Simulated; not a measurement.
# CuI (P4/nmm): reference runs

Reference runs on CuI: the cell as given and a disturbed copy.

All numbers are computed with an electronic-structure code; they aren't measurements. Logs are shortened: lines on timing, memory, paths and dates and some standing lists are left out, and cuts for length are marked.

### 1 Starting point

Symmetry: P4/nmm, No. 129, tetragonal system. The conventional cell has a = 4.090 Å, b = 4.090 Å, c = 6.551 Å, α = 90.00°, β = 90.00°, γ = 90.00°. I (site symmetry 4mm) has 4 Cu at 2.65 Å as nearest neighbours. Cu (site symmetry -4m2) is surrounded by 4 I at 2.65 Å and 4 Cu at 2.89 Å.

Measurements of this composition are mostly on another form, of space group No. 216.

### 2 Single point, PBE

Input file input.yaml:

```yaml
crystal:
  lattice:
    - [4.09019619, 0.0, 0.0]
    - [0.0, 4.09019619, 0.0]
    - [0.0, 0.0, 6.55145804]
  atoms:
    - { symbol: I, position: [0.0, 0.5, 0.74303436] }
    - { symbol: I, position: [0.5, 0.0, 0.25696564] }
    - { symbol: Cu, position: [0.0, 0.0, 0.0] }
    - { symbol: Cu, position: [0.5, 0.5, 0.0] }
kpoints:
  mp_grid: { grid: [7, 7, 4] }
scf:
  occupations: { method: fermi_dirac, width: 0.05 }
hamiltonian:
  xc: pbe
  pseudopotentials: { kind: all_electron, lapw: { basis_error: 0.001 } }
output:
  forces: true
  stress: true
  eigenvalues: true
  populations: true
```

Potentials or basis: all-electron LAPW, scalar-relativistic.

Launch:

```bash
$ dft run input.yaml --threads 2 --pin off --max-ram 6144MiB --backend cpu --events-out ev --progress --plain --runs-dir out
```

The program printed:

```text
Warning: RAYON_NUM_THREADS=2 ignored (pool sized by the plan → 2); use --threads N
I: projections on atomic orbitals take those of the free atom 1s2 2s2 2p6 3s2 3p6 3d10 4s2 4p6 4d10 5s2 5p5, of charge +0.00 (hamiltonian.pseudopotentials.projection_atoms)
Cu: projections on atomic orbitals take those of the free atom 1s2 2s2 2p6 3s2 3p6 3d10 4s1, of charge +0.00 (hamiltonian.pseudopotentials.projection_atoms)
LAPW: plane waves up to 8.517 Å⁻¹, error target 1.0e-3 eV per atom; small_component_spin mean_spin; Cu in spheres of 1.313 Å, 19 of its electrons in bands, Dirac shells []; I in spheres of 1.336 Å, 25 of its electrons in bands, Dirac shells [] (how accurate: hamiltonian.pseudopotentials.lapw.basis_error, Limitations)
Engine: dft, x86_64-unknown-linux-gnu
Pseudopotentials: kind: all_electron
Pseudopotential: I, LAPW, valence charge 25, lapw/all_electron/scalar/gaussian/I, Koelling and Harmon's equation, gaussian nucleus
Pseudopotential: Cu, LAPW, valence charge 19, lapw/all_electron/scalar/gaussian/Cu, Koelling and Harmon's equation, gaussian nucleus
Functional definition: PBE
  parameter kappa = 0.804
  parameter beta = 0.06672455060314922
  exchange = pbe_x(kappa = kappa, mu = beta*pi^2/3)
  correlation = pbe_c(beta = beta)
Crystal: 4 atoms, lattice volume = 109.604 Å³
Basis set: ecut = 276.3524165058234 eV, 1153 PW (Γ), exchange–correlation at level 2
Bands: 53, of which v1, the nominal top of the filled ones, is band 44 counted from 1 (43 counted from 0)
Symmetry: 16 space group operations
Space group: P4/nmm (ITA 129), of the structure as read, at distance tolerance 4.8e-5 Å
k-points: 30 of 196
Non-local potential: I, projectors of the file, none
Non-local potential: Cu, projectors of the file, none
Initial density: superposition of atomic densities (chi_scale 0.1, normalization cell, long waves kept (reshape's long-wave potential 0.29 eV rms))
Initial wavefunctions: plane waves of lowest kinetic energy (no species holds an atomic orbital)
Functional: x = pbe(κ = 0.804, μ = 0.2195149727645171), c = pbe(β = 0.06672455060314922)
iter 1 solved again at ethr=3.87e-4 eV; its pass at ethr=1.00e-1 eV (dr2=3.41e-1 eV) is discarded
SCF iter   1: F=—  HF=-477353.487246 eV  |F-HF|=—  |Δ(HF+E_count)|=         —  Δρ=1.71e-2  dr2=3.43e-1  ethr=3.87e-4  ⟨swp⟩=2.8  Hψ=10630  notcnv=0
preconditioner: auto → Resta (q_TF=auto, 2.630 Å⁻¹)  ε∞=6.6  [insulator: Δε(μ)=0.915 eV  Ē_g=9.010 eV  σ=0.050 eV  W_gap=1.00  n_scr=36 (ndim 8)  ℏωp=21.3 eV  f_vac=0.231  D(μ)=0.00/eV (n_scr^D=0)  ε∞_Penn≈6.6]
SCF iter   2: F=—  HF=-477354.376962 eV  |F-HF|=—  |Δ(HF+E_count)|=   8.90e-1  Δρ=1.29e-2  dr2=7.73e-1  ethr=3.87e-4  ⟨swp⟩=3.0  Hψ=5463  notcnv=0
SCF iter   3: F=—  HF=-477353.047448 eV  |F-HF|=—  |Δ(HF+E_count)|=    1.33e0  Δρ=6.58e-3  dr2=2.23e-1  ethr=3.87e-4  ⟨swp⟩=3.0  Hψ=5041  notcnv=0
iter 4 solved again at ethr=2.11e-5 eV; its pass at ethr=2.54e-4 eV (dr2=1.85e-2 eV) is discarded
SCF iter   4: F=—  HF=-477352.897443 eV  |F-HF|=—  |Δ(HF+E_count)|=   1.50e-1  Δρ=3.45e-3  dr2=1.86e-2  ethr=2.11e-5  ⟨swp⟩=2.0  Hψ=8106  notcnv=0
SCF iter   5: F=—  HF=-477352.885222 eV  |F-HF|=—  |Δ(HF+E_count)|=         —  Δρ=1.11e-3  dr2=2.17e-3  ethr=2.11e-5  ⟨swp⟩=2.0  Hψ=4571  notcnv=0
the basis was enlarged: its passes take 341.1 KiB over the memory plan, 2 of 2 planned eigensolver slots
SCF iter   6: F=—  HF=-477352.883915 eV  |F-HF|=—  |Δ(HF+E_count)|=   1.31e-3  Δρ=3.64e-4  dr2=2.85e-4  ethr=2.46e-6  ⟨swp⟩=2.3  Hψ=4605  notcnv=0
SCF iter   7: F=—  HF=-477352.884104 eV  |F-HF|=—  |Δ(HF+E_count)|=   1.90e-4  Δρ=1.34e-4  dr2=6.87e-5  ethr=3.24e-7  ⟨swp⟩=3.0  Hψ=4700  notcnv=0
SCF iter   8: F=—  HF=-477352.884147 eV  |F-HF|=—  |Δ(HF+E_count)|=   4.25e-5  Δρ=6.33e-5  dr2=1.38e-5  ethr=7.80e-8  ⟨swp⟩=3.0  Hψ=4766  notcnv=0
SCF iter   9: F=—  HF=-477352.884151 eV  |F-HF|=—  |Δ(HF+E_count)|=   4.27e-6  Δρ=2.64e-5  dr2=1.96e-6  ethr=1.57e-8  ⟨swp⟩=3.0  Hψ=4795  notcnv=0
SCF iter  10: F=—  HF=-477352.884151 eV  |F-HF|=—  |Δ(HF+E_count)|=   1.99e-7  Δρ=3.58e-6  dr2=2.28e-8  ethr=2.23e-9  ⟨swp⟩=3.0  Hψ=4940  notcnv=0
SCF iter  11: F=-477352.884151 eV  HF=-477352.884151 eV  |F-HF|=3.21e-8  |Δ(HF+E_count)|=   2.58e-8  Δρ=1.58e-6  dr2=6.00e-9  ethr=2.59e-11  ⟨swp⟩=3.0  Hψ=4882  notcnv=0
SCF 1 converged in 11 iterations: F = -477352.884151 eV  dr2 = 6.00e-9
SCF converged after 11 iterations
Free energy (F): -477352.884151 eV
Harris-Foulkes:  -477352.884151 eV  (|F-HF|=3.21e-8)
Internal energy: -477352.884151 eV  (E = F + TS)
E sigma→0 (E₀):  -477352.884151 eV
Fermi energy:    10.207776 eV
--- Per-component energies (eV) ---
  E_band       = -3669.788616
  E_kinetic    = 501505.982828
  E_xc         = -13564.375508
  E_electrostatic = -965294.491471  (all electrons and nuclei)
  E_smearing   = -0.000000  (= −TS)
  E_closure    = 0.000000  (closes the sum)
  E_atoms      = -477341.821958  (free atoms, spherical and without spin; not in F)
  Σ components = -477352.884151   (vs F -477352.884151, Δ=0.00e0)
  Basis errors (estimates in eV, not in F): energy 4.3e-4 per atom: plane waves 3.9e-4 (2.2e-4 summed), levels above the bands 1.1e-65, relativity 5.5e-8, radial functions 4.0e-5, core shells 7.7e-9; eigenvalues (radial functions only) 1.1e-6; not estimated: angular momenta, meshes, grids; target (lapw.basis_error) 1.0e-3; muffin-tin radii Cu 1.313 Å, I 1.336 Å
--- Forces (eV/Å), atoms counted from 1 ---
  atom   1  I      0.00000000     0.00000000    -0.14759838
  atom   2  I      0.00000000     0.00000000     0.14759838
  atom   3  Cu     0.00000000     0.00000000     0.00000000
  atom   4  Cu     0.00000000     0.00000000     0.00000000
  max |Σ_I F_I| component: 0.00e0 eV/Å
--- Stress (GPa, compression-positive) ---
        1.222249       0.000000       0.000000
        0.000000       1.222249       0.000000
        0.000000       0.000000       1.524759
  P = ⅓ Tr σ = 1.3231 GPa (13.231 kbar)
--- Band table (eV; the first three rows and the last of 30) ---
  k-point 0: bands = ["-166.3710", "-166.3710", "-113.3866", "-113.3866", "-113.3511", "-113.3511", "-113.3511", "-113.3511", "-102.2089", "-102.2075", "-59.6308", "-59.6308", "-59.6191", "-59.6191", "-59.6107", "-59.6086", "-36.1745", "-36.1745", "-36.1685", "-36.1685", "-36.1681", "-36.1681", "-36.1382", "-36.1380", "-36.1340", "-36.1338", "-4.5566", "-3.8736", "3.5613", "5.5916", "5.7930", "5.7930", "6.0913", "6.0913", "6.7468", "7.4062", "7.5334", "7.8952", "8.0186", "8.0186", "8.2303", "8.5710", "9.3607", "9.3607", "10.9708", "12.4088", "12.7447", "14.3411", "14.3411", "14.4238", "17.8304", "18.0800", "18.5971"]
  k-point 1: bands = ["-166.3710", "-166.3710", "-113.3866", "-113.3866", "-113.3511", "-113.3511", "-113.3511", "-113.3511", "-102.2089", "-102.2075", "-59.6308", "-59.6308", "-59.6191", "-59.6191", "-59.6107", "-59.6086", "-36.1745", "-36.1745", "-36.1684", "-36.1684", "-36.1681", "-36.1681", "-36.1382", "-36.1380", "-36.1340", "-36.1339", "-4.4862", "-3.9657", "3.8051", "5.3237", "5.7306", "5.7306", "6.1812", "6.1812", "6.7469", "7.4444", "7.5384", "7.8952", "8.0481", "8.0481", "8.2303", "8.2563", "9.2249", "9.2249", "11.7020", "12.4868", "12.8630", "14.0964", "14.6630", "14.6630", "16.3438", "17.6013", "18.8908"]
  k-point 2: bands = ["-166.3710", "-166.3710", "-113.3866", "-113.3866", "-113.3511", "-113.3511", "-113.3511", "-113.3511", "-102.2089", "-102.2075", "-59.6308", "-59.6308", "-59.6191", "-59.6191", "-59.6107", "-59.6086", "-36.1745", "-36.1745", "-36.1683", "-36.1683", "-36.1682", "-36.1682", "-36.1382", "-36.1380", "-36.1339", "-36.1339", "-4.3765", "-4.0967", "4.2025", "4.8963", "5.6865", "5.6865", "6.2535", "6.2535", "6.7469", "7.4923", "7.5434", "7.8952", "8.0257", "8.0856", "8.0856", "8.2303", "9.0855", "9.0855", "12.5894", "12.6258", "12.8696", "13.7913", "15.0499", "15.0499", "15.4401", "16.7548", "18.2311"]
  k-point 29: bands = ["-166.3710", "-166.3710", "-113.3866", "-113.3866", "-113.3511", "-113.3511", "-113.3511", "-113.3511", "-102.2082", "-102.2082", "-59.6319", "-59.6313", "-59.6188", "-59.6182", "-59.6097", "-59.6096", "-36.1739", "-36.1739", "-36.1685", "-36.1685", "-36.1685", "-36.1685", "-36.1366", "-36.1366", "-36.1343", "-36.1343", "-3.7138", "-3.6980", "4.0557", "4.1431", "5.1035", "5.2465", "5.6153", "5.7274", "7.0589", "7.0907", "7.2697", "7.3246", "7.6190", "7.7077", "7.7739", "7.8085", "8.3868", "8.4649", "13.2133", "13.2220", "13.4313", "13.5233", "15.1695", "15.4724", "15.9271", "16.3096", "19.8991"]
--- Löwdin populations: 4 sites ---
  site symbol       q [e]
     0      I     53.2622
     1      I     53.2622
     2     Cu     28.5457
     3     Cu     28.5457
  spilling = 0.002343 (of n_electrons = 164.000000)
```

Run time: 35 s. Hardware: 2 threads of Intel Xeon Platinum 8259CL at 2.50GHz (Skylake/Cascade Lake), shared host; peak memory 0.6 GiB.

Results:

| Property | Result |
| --- | --- |
| Free energy | -477352.8842 eV |
| Pressure | 1.3 GPa |
| Largest force | 0.148 eV/Å |
| Band gap on the k mesh | 1.61 eV, direct |
| Loewdin charges | I -0.26; Cu +0.45 e |

Forces on the atoms (eV/Å):
```
I    0.000  0.000 -0.148
I    0.000  0.000  0.148
Cu   0.000  0.000  0.000
Cu   0.000  0.000  0.000
```

Levels at points of the mesh, in eV from the valence-band top:
```
            k point  band 41  band 42  band 43  band 44  band 45  band 46  band 47  band 48
 (0.00, 0.00, 0.00)    -1.13    -0.79     0.00     0.00     1.61     3.05     3.38     4.98
(0.00, 0.00, -0.50)    -1.28    -1.13    -0.28    -0.28     3.23     3.27     3.51     4.43
```

Caveat: the atomic charges don't sum to the cell's charge; spin-orbit coupling is left out, which moves the levels of the heavy elements; this functional lacks dispersion, which binds the layers, so the pressure and a relaxed spacing across them are unreliable.

### 3 Single point, PBE (atoms moved at random, drawn with an rms of 0.05 Å)

Changes to input.yaml since step 2:

```diff
@@ -6,6 +6,6 @@
   atoms:
-    - { symbol: I, position: [0.0, 0.5, 0.74303436] }
-    - { symbol: I, position: [0.5, 0.0, 0.25696564] }
-    - { symbol: Cu, position: [0.0, 0.0, 0.0] }
-    - { symbol: Cu, position: [0.5, 0.5, 0.0] }
+    - { symbol: I, position: [7.0e-06, 0.504921, 0.748609] }
+    - { symbol: I, position: [0.509592, 0.003544, 0.262596] }
+    - { symbol: Cu, position: [-0.002866, 0.009955, 0.002662] }
+    - { symbol: Cu, position: [0.50532, 0.494842, -0.002898] }
 kpoints:
```

Potentials or basis: all-electron LAPW, scalar-relativistic.

Launch:

```bash
$ dft run input.yaml --threads 2 --pin off --max-ram 6144MiB --backend cpu --events-out ev --progress --plain --runs-dir out
```

The program printed:

```text
Warning: RAYON_NUM_THREADS=2 ignored (pool sized by the plan → 2); use --threads N
I: projections on atomic orbitals take those of the free atom 1s2 2s2 2p6 3s2 3p6 3d10 4s2 4p6 4d10 5s2 5p5, of charge +0.00 (hamiltonian.pseudopotentials.projection_atoms)
Cu: projections on atomic orbitals take those of the free atom 1s2 2s2 2p6 3s2 3p6 3d10 4s1, of charge +0.00 (hamiltonian.pseudopotentials.projection_atoms)
LAPW: plane waves up to 8.729 Å⁻¹, error target 1.0e-3 eV per atom; small_component_spin mean_spin; Cu in spheres of 1.286 Å, 19 of its electrons in bands, Dirac shells []; I in spheres of 1.311 Å, 25 of its electrons in bands, Dirac shells [] (how accurate: hamiltonian.pseudopotentials.lapw.basis_error, Limitations)
Engine: dft, x86_64-unknown-linux-gnu
Pseudopotentials: kind: all_electron
Pseudopotential: I, LAPW, valence charge 25, lapw/all_electron/scalar/gaussian/I, Koelling and Harmon's equation, gaussian nucleus
[... 63 lines left out ...]
  k-point 2: bands = ["-166.4377", "-166.3031", "-113.4505", "-113.4206", "-113.4184", "-113.3217", "-113.2825", "-113.2801", "-102.2178", "-102.2143", "-59.6444", "-59.6385", "-59.6304", "-59.6265", "-59.6142", "-59.6121", "-36.2396", "-36.2364", "-36.2336", "-36.2085", "-36.2039", "-36.1091", "-36.1021", "-36.0993", "-36.0663", "-36.0627", "-4.4063", "-4.0706", "4.1962", "4.8935", "5.6366", "5.6878", "6.2416", "6.2956", "6.7408", "7.4872", "7.5367", "7.8820", "8.0236", "8.0716", "8.0926", "8.2208", "9.0697", "9.0926", "12.5822", "12.6234", "12.8733", "13.7931", "15.0469", "15.0698", "15.4398", "16.7521", "18.2253"]
  k-point 98: bands = ["-166.4377", "-166.3031", "-113.4505", "-113.4206", "-113.4184", "-113.3217", "-113.2825", "-113.2801", "-102.2177", "-102.2144", "-59.6433", "-59.6351", "-59.6325", "-59.6285", "-59.6146", "-59.6122", "-36.2392", "-36.2366", "-36.2336", "-36.2077", "-36.2041", "-36.1088", "-36.1023", "-36.0994", "-36.0654", "-36.0629", "-4.0254", "-3.8078", "3.9530", "4.1672", "5.2405", "5.5730", "5.8147", "5.9924", "7.1661", "7.2898", "7.3199", "7.3799", "7.5581", "7.6246", "8.2437", "8.2787", "8.6619", "8.7805", "12.3181", "12.7568", "14.0332", "14.5683", "15.2949", "15.6342", "16.5170", "16.9341", "18.9240"]
--- Löwdin populations: 4 sites ---
  site symbol       q [e]
     0      I     53.2471
     1      I     53.2771
     2     Cu     28.5457
     3     Cu     28.5456
  spilling = 0.002344 (of n_electrons = 164.000000)
```

populations.tsv:

```text
# site	symbol	l	j	q
# orbitals = lowdin
# n_electrons = 164.000000
# spilling = 0.002344
# projection_atom_I: 1s2 2s2 2p6 3s2 3p6 3d10 4s2 4p6 4d10 5s2 5p5
# projection_atom_Cu: 1s2 2s2 2p6 3s2 3p6 3d10 4s1
0	I	0_1S	-	2.000000
0	I	0_2S	-	1.999983
0	I	0_3S	-	1.999755
0	I	0_4S	-	1.996943
0	I	0_5S	-	1.910175
0	I	1_2P	-	6.000000
0	I	1_3P	-	5.999990
0	I	1_4P	-	5.999059
0	I	1_5P	-	5.341749
0	I	2_3D	-	10.000000
0	I	2_4D	-	9.999473
1	I	0_1S	-	2.000000
1	I	0_2S	-	1.999985
1	I	0_3S	-	1.999787
1	I	0_4S	-	1.997332
1	I	0_5S	-	1.918724
1	I	1_2P	-	6.000000
1	I	1_3P	-	5.999991
1	I	1_4P	-	5.999180
1	I	1_5P	-	5.362610
1	I	2_3D	-	10.000000
1	I	2_4D	-	9.999531
2	Cu	0_1S	-	1.999996
2	Cu	0_2S	-	1.999806
2	Cu	0_3S	-	1.994586
2	Cu	0_4S	-	0.652879
2	Cu	1_2P	-	5.999999
2	Cu	1_3P	-	5.999736
2	Cu	2_3D	-	9.898730
3	Cu	0_1S	-	1.999996
3	Cu	0_2S	-	1.999806
3	Cu	0_3S	-	1.994578
3	Cu	0_4S	-	0.652940
3	Cu	1_2P	-	5.999999
3	Cu	1_3P	-	5.999734
3	Cu	2_3D	-	9.898575
```

It took 2.3 min on 2 threads of Intel Xeon Platinum 8259CL at 2.50GHz (Skylake/Cascade Lake), shared host; peak memory 1.1 GiB.

Results:

| Property | Result |
| --- | --- |
| Free energy | -477352.8735 eV |
| Pressure | 1.4 GPa |
| Largest force | 0.319 eV/Å |
| Band gap on the k mesh | 1.61 eV, direct |
| Loewdin charges | I -0.25, -0.28; Cu +0.45 e |

Forces on the atoms (eV/Å):
```
I    0.104  0.068 -0.293
I   -0.122 -0.062  0.038
Cu   0.092 -0.043  0.075
Cu  -0.074  0.037  0.180
```

Levels at points of the mesh, in eV from the valence-band top:
```csv
k point,band 42,band 43,band 44,band 45,band 46,band 47
"(0.00, 0.00, 0.00)",-0.80,-0.02,0.00,1.61,3.04,3.38
"(0.00, 0.00, -0.50)",-1.15,-0.30,-0.27,3.22,3.26,3.51
```

Caveat: the atomic charges don't sum to the cell's charge; spin-orbit coupling is left out, which moves the levels of the heavy elements.
